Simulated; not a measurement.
Input and command of a calculation (plane waves; scalar-relativistic PAW potentials unless the input names others):

```yaml
crystal:
  lattice:
    - [3.5072630385, 0.0, 0.0]
    - [0.0, 3.5072630385, 0.0]
    - [0.0, 0.0, 3.5072630385]
  atoms:
    - { symbol: Ca, position: [0.0, 0.0, 0.0] }
    - { symbol: Pd, position: [0.5, 0.5, 0.5] }
basis:
  ecutwfc: 420
kpoints:
  mp_grid: { grid: [12, 12, 12] }
  KSPACING: 0.3
hamiltonian:
  xc: pbesol
scf:
  occupations: { method: gaussian, width: 0.1 }
  max_iter: 60
output:
  forces: true
  eigenvalues: true
  stress: true
```

```bash
dft run input.yaml --threads 1 --pin off --max-ram 1331MiB --backend cpu --events-out ev --progress --plain --runs-dir out
```

**Question.** What is wrong with this input?

**Answer.** The program refuses it, because of a keyword of another program (kpoints.KSPACING: not typed → 0.3). Without that key it is accepted.

Abridged log:
```
Error: YAML parse error: error: line 13 column 3: unknown field `KSPACING`, expected one of mp_grid, list, band_path, initial_grid, further_shifts
  --> <input>:13:3
   |
11 | kpoints:
12 |   mp_grid: { grid: [12, 12, 12] }
13 |   KSPACING: 0.3
   |   ^ unknown field `KSPACING`, expected one of mp_grid, list, band_path, initial_grid, further_shifts
14 | hamiltonian:
15 |   xc: pbesol
   |
```